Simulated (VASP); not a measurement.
# Sr3SnO (Pm-3m) in VASP: further runs, part 3 of 3

VASP 6.6.1. Earlier steps stand in the parts before.

### Step 5. Relaxation of cell and atoms, PBE

Input file INCAR:

```
  ALGO = Normal
  EDIFF = 1E-6
  EDIFFG = -0.01
  ENCUT = 600
  GGA = PE
  IBRION = 2
  ISIF = 3
  ISMEAR = -1
  LASPH = True
  LCHARG = False
  LREAL = False
  LWAVE = False
  NELM = 100
  NSW = 40
  PREC = Accurate
  SIGMA = 0.05
```

Input file KPOINTS:

```
k-points
0
Gamma
  5 5 5
```

Input file POSCAR:

```
Sr3SnO
1.0
    5.1200000000      0.0000000000      0.0000000000
    0.0000000000      5.1200000000      0.0000000000
    0.0000000000      0.0000000000      5.1200000000
Sn Sr O
1 3 1
Direct
    0.0000000000      0.0000000000      0.0000000000
    0.5000000000      0.5000000000      0.0000000000
    0.5000000000      0.0000000000      0.5000000000
    0.0000000000      0.5000000000      0.5000000000
    0.5000000000      0.5000000000      0.5000000000
```

Potentials or basis: VASP PAW PBE potentials, release 64 (Sn_d, Sr_sv, O).

Launch:

```sh
cat potpaw_PBE.64/Sn_d/POTCAR potpaw_PBE.64/Sr_sv/POTCAR potpaw_PBE.64/O/POTCAR > POTCAR
mpirun -np 1 vasp_std > vasp.out
```

OUTCAR:

```text
EDIFF = 1E-6
   EDIFFG = -0.01
   ENCUT = 600
   GGA = PE
   IBRION = 2
   ISIF = 3
   ISMEAR = -1
   LASPH = True
   LREAL = False
   NELM = 100
   NSW = 40
   PREC = Accurate

 ion  position               nearest neighbor table
   1  0.000  0.000  0.000-   2 3.62   3 3.62   4 3.62   3 3.62   4 3.62   2 3.62   4 3.62   4 3.62
                             2 3.62   3 3.62   3 3.62   2 3.62
   2  0.500  0.500  0.000-   5 2.56   5 2.56   4 3.62   1 3.62   3 3.62   4 3.62   3 3.62   1 3.62
                             3 3.62   3 3.62   1 3.62   4 3.62   4 3.62   1 3.62
   3  0.500  0.000  0.500-   5 2.56   5 2.56   4 3.62   1 3.62   1 3.62   2 3.62   2 3.62   4 3.62
                             2 3.62   2 3.62   1 3.62   4 3.62   1 3.62   4 3.62
   4  0.000  0.500  0.500-   5 2.56   5 2.56   3 3.62   1 3.62   1 3.62   2 3.62   1 3.62   3 3.62
                             1 3.62   2 3.62   3 3.62   2 3.62   2 3.62   3 3.62
   5  0.500  0.500  0.500-   2 2.56   3 2.56   4 2.56   2 2.56   3 2.56   4 2.56

  LATTYP: Found a simple cubic cell.
 ALAT       =     5.1200000000

  Lattice vectors:

 A1 = (   5.1200000000,   0.0000000000,   0.0000000000)
 A2 = (   0.0000000000,   5.1200000000,   0.0000000000)
 A3 = (   0.0000000000,   0.0000000000,   5.1200000000)

Analysis of symmetry for initial positions (statically):
=====================================================================
 Subroutine PRICEL returns:
 Original cell was already a primitive cell.

 Routine SETGRP: Setting up the symmetry group for a
 simple cubic supercell.

 Subroutine GETGRP returns: Found 48 space group operations
 (whereof 48 operations were pure point group operations)
 out of a pool of 48 trial point group operations.

The static configuration has the point symmetry O_h .

Analysis of symmetry for dynamics (positions and initial velocities):
=====================================================================
 Subroutine PRICEL returns:
 Original cell was already a primitive cell.

 Routine SETGRP: Setting up the symmetry group for a
 simple cubic supercell.

 Subroutine GETGRP returns: Found 48 space group operations
 (whereof 48 operations were pure point group operations)
 out of a pool of 48 trial point group operations.

The dynamic configuration has the point symmetry O_h .
[... 105 lines left out ...]
   ISMEAR =    -1;   SIGMA  =   0.05  broadening in eV -4-tet -1-fermi 0-gaus
   EFERMI_NEDOS =   21; number of points for ismear=-14 and -15
   IALGO  =     38    algorithm
   IMIX   =      4    mixing-type and parameters
     AMIX     =   0.40;   BMIX     =  1.00
     AMIX_MAG =   1.60;   BMIX_MAG =  1.00
  volume/ion in A,a.u.               =      26.84       181.15
  Fermi-wavevector in a.u.,A,eV,Ry     =   1.177954  2.226010 18.879102  1.387575
  Thomas-Fermi vector in A             =   2.314291
   LORBIT       =      0    0 simple, 1 ext, 2 COOP (PROOUT), +10 PAW based schemes
   GGA     = PE    functional components
   LHFCALC =     F    Hartree Fock is set to
   AEXX    =    0.0000 exact exchange contribution
   IVDW    =     0    specifies the selected vdW correction
   LEPSILON=     F    determine dielectric tensor
   LRPA    =     F    only Hartree local field effects (RPA)
 conjugate gradient relaxation of ions
 non-spin polarized calculation
  energy-cutoff  :      600.00
  volume of cell :      134.22
 maximum number of plane-waves:      4505
 NGX is ok and might be reduce to    42
   NGX = 21   NGY = 21   NGZ = 21

--------------------------------------- Ionic step        1  -------------------------------------------

 number of electron      49.9999987 magnetization

 Free energy of the ion-electron system (eV)
  ---------------------------------------------------
  ext. energy  EPLUGINS =         0.00000000
  ---------------------------------------------------
  free energy    TOTEN  =       -21.22740066 eV

  energy without entropy =      -21.22479998  energy(sigma->0) =      -21.22610032

------------------------ aborting loop because EDIFF is reached ----------------------------------------

  FORCE on cell =-STRESS in cart. coord.  units (eV):
  Direction    XX          YY          ZZ          XY          YZ          ZX
  --------------------------------------------------------------------------------------
  -------------------------------------------------------------------------------------
  Total        1.3676803      1.3676803      1.3676803      0.0000000      0.0000000      0.0000000
  in kB       16.3262067     16.3262067     16.3262067      0.0000000      0.0000000      0.0000000
  external PRESSURE =      16.3262067 kB  Pullay stress =       0.0000000 kB
[... 65 lines left out ...]
--------------------------------------- Ionic step        3  -------------------------------------------

 number of electron      49.9999987 magnetization

 Free energy of the ion-electron system (eV)
  ---------------------------------------------------
  ext. energy  EPLUGINS =         0.00000000
  ---------------------------------------------------
  free energy    TOTEN  =       -21.25056832 eV

  energy without entropy =      -21.24804228  energy(sigma->0) =      -21.24930530

 E-fermi :   4.2562     XC(G=0):  -9.2046

 val. band max:        4.0963369319   @ k =   0.0000   0.0000   0.0000
 cond. band min:       4.3038757968   @ k =   0.0000   0.0000   0.0000
 fundamental gap:      0.2075388649
 Fermi energy:         4.2562115677

 k-point     1 :       0.0000    0.0000    0.0000
  band No.  band energies     occupation
      1     -31.7701      2.00000
      2     -31.6604      2.00000
      3     -31.6604      2.00000
      4     -16.2431      2.00000
      5     -16.2431      2.00000
      6     -16.2431      2.00000
[... 351 lines left out ...]
  FREE ENERGIE OF THE ION-ELECTRON SYSTEM (eV)
  ---------------------------------------------------
  free  energy   TOTEN  =       -21.2505683247 eV

  energy  without entropy=      -21.2480422817  energy(sigma->0) =      -21.24930530

 reached required accuracy - stopping structural energy minimisation
```

OSZICAR:

```text
N       E                     dE             d eps       ncg     rms          rms(c)
DAV:   1     0.537908912115E+03    0.53791E+03   -0.25782E+04   600   0.198E+03
DAV:   2     0.433012267179E+02   -0.49461E+03   -0.47813E+03   670   0.518E+02
DAV:   3    -0.188396356801E+02   -0.62141E+02   -0.61093E+02   812   0.161E+02
DAV:   4    -0.237486293402E+02   -0.49090E+01   -0.48877E+01   832   0.386E+01
[... 29 lines left out ...]
DAV:   5    -0.212505373734E+02   -0.69339E-04   -0.15455E-04   836   0.615E-02    0.641E-02
DAV:   6    -0.212505634791E+02   -0.26106E-04   -0.17063E-04  1018   0.641E-02    0.196E-02
DAV:   7    -0.212505645464E+02   -0.10674E-05   -0.83136E-06   714   0.148E-02    0.121E-02
DAV:   8    -0.212505688327E+02   -0.42862E-05   -0.12919E-06   464   0.959E-03    0.301E-03
DAV:   9    -0.212505683247E+02    0.50798E-06   -0.24899E-07   336   0.355E-03
   3 F= -.21250568E+02 E0= -.21249305E+02  d E =-.231677E-01
```

CONTCAR:

```text
Sr3SnO
   1.00000000000000
     5.1789463270085285    0.0000000000000000    0.0000000000000000
     0.0000000000000000    5.1789463270085285    0.0000000000000000
    -0.0000000000000000    0.0000000000000000    5.1789463270085285
  Sn              Sr              O
     1     3     1
Direct
     0.0000000000000000    0.0000000000000000    0.0000000000000000
     0.5000000000000000    0.5000000000000000    0.0000000000000000
     0.5000000000000000    0.0000000000000000    0.5000000000000000
     0.0000000000000000    0.5000000000000000    0.5000000000000000
     0.5000000000000000    0.5000000000000000    0.5000000000000000

  0.00000000E+00  0.00000000E+00  0.00000000E+00
  0.00000000E+00  0.00000000E+00  0.00000000E+00
  0.00000000E+00  0.00000000E+00  0.00000000E+00
  0.00000000E+00  0.00000000E+00  0.00000000E+00
  0.00000000E+00  0.00000000E+00  0.00000000E+00
```

Wall time 2.2 min (1 thread of Intel Xeon Platinum 8488C (Sapphire Rapids), shared host); peak memory 0.29 GiB.

Results:

```
Free energy                            : -21.2506 eV
Relaxed volume                         : 27.78 Å³/atom
Relaxed cell                           : a = 5.179 Å, b = 5.179 Å, c = 5.179 Å, α = 90.00°, β = 90.00°, γ = 90.00°
Space group after relaxing (to 0.05 Å) : Pm-3m (No. 221)
Energy gained by relaxing              : 4.6 meV/atom
Ionic steps                            : 3
Pressure after relaxing                : 0.0 GPa
Band gap on the k mesh                 : none (metal or under the smearing width)
```

The path:
| step | energy change (eV) | largest force (eV/Å) | pressure (GPa) | volume (Å³) |
| --- | --- | --- | --- | --- |
| 1 | 0.0000 | 0.0000 | 1.63 | 134.22 |
| 2 | -0.0227 | 0.0000 | -0.21 | 139.60 |
| 3 | -0.0232 | 0.0000 | 0.00 | 138.91 |

Final structure:
```
CELL_PARAMETERS angstrom
5.17895 0.00000 0.00000
0.00000 5.17895 0.00000
0.00000 0.00000 5.17895
ATOMIC_POSITIONS crystal
Sn 0.00000 0.00000 0.00000
Sr 0.50000 0.50000 0.00000
Sr 0.50000 0.00000 0.50000
Sr 0.00000 0.50000 0.50000
O 0.50000 0.50000 0.50000
```

PBE usually gives volumes a little too large and moduli too small. Zero-point motion and thermal expansion aren't in these numbers.

### Step 6. Single point, PBE

Input file INCAR:

```
PREC     = Accurate       # precision mode
ENCUT    = 520            # plane-wave cutoff, eV
EDIFF    = 1E-6           # SCF threshold, eV
ISMEAR   = 0              # smearing method
SIGMA    = 0.012          # smearing width, eV
LREAL    = False          # projectors in reciprocal space
LASPH    = True           # aspherical terms in the spheres
NELM     = 100            # most SCF steps
ALGO     = Normal         # electronic algorithm
ISIF     = 2              # what is computed and relaxed
LWAVE    = False          # write WAVECAR
LCHARG   = False          # write CHGCAR
GGA      = PE             # functional
```

Input file KPOINTS:

```
Automatic mesh
0
Gamma
  5 5 5
```

POSCAR is that of step 5.

Potentials or basis: VASP PAW PBE potentials, release 64 (Sn_d, Sr_sv, O).

Launch:

```sh
cat potpaw_PBE.64/Sn_d/POTCAR potpaw_PBE.64/Sr_sv/POTCAR potpaw_PBE.64/O/POTCAR > POTCAR
mpirun -np 1 vasp_std > vasp.out
```

Wall time 38 s (1 thread of Intel Xeon Platinum 8259CL at 2.50GHz (Skylake/Cascade Lake), shared host); peak memory 0.25 GiB.

Results (log left out):

| Quantity | Value |
| --- | --- |
| Free energy | -21.2240 eV |
| Pressure | 1.6 GPa |
| Band gap on the k mesh | none (metal or under the smearing width) |

Levels at points of the mesh, in eV from the Fermi level:
| k point | band 22 | band 23 | band 24 | band 25 | band 26 | band 27 | band 28 | band 29 |
| --- | --- | --- | --- | --- | --- | --- | --- | --- |
| (0.00, 0.00, 0.00) | -3.59 | -0.27 | -0.27 | 0.00 | 0.00 | 0.00 | 0.50 | 0.50 |

### Step 7. For comparison

An earlier run on the cell as given: functional PBE; potentials or basis VASP PAW PBE potentials, release 64 (Sn_d, Sr_sv, O); cutoff 520 eV; k mesh 5 × 5 × 5; occupations fermi-dirac, width 0.05 eV; no spin polarisation.

* Pressure: 1.6 GPa
* Band gap on the k mesh: none (metal or under the smearing width)

### Step 8. Overview

| task | level | cell | cutoff (eV) | smearing | gap on the mesh (eV) | pressure (GPa) | relaxed volume (Å³/atom) |
| --- | --- | --- | --- | --- | --- | --- | --- |
| relaxation of cell and atoms | PW91 | relaxed | 600 | fermi-dirac 0.05 eV | none | 0.0 | 27.64 |
| relaxation of cell and atoms | AM05 | relaxed | 600 | fermi-dirac 0.05 eV | none | 0.0 | 26.76 |
| single point | PBE | as given | 520 | gaussian 0.011 eV | none | 1.6 | - |
| relaxation of cell and atoms | PBE | relaxed | 600 | fermi-dirac 0.05 eV | none | 0.0 | 27.78 |
| single point | PBE | as given | 520 | gaussian 0.012 eV | none | 1.6 | - |
| single point | PBE | as given | 520 | fermi-dirac 0.05 eV | none | 1.6 | - |

Alike in all rows: potentials or basis VASP PAW PBE potentials, release 64 (Sn_d, Sr_sv, O); no spin polarisation; k mesh 5 × 5 × 5.

Every run on the cell as given and a fine mesh finds a metal.

Caveats: the PAW data sets were made with another functional, which shifts forces and pressure a little (some runs).

Total energies depend on the potentials used, so only differences within one code and one set of settings carry meaning.
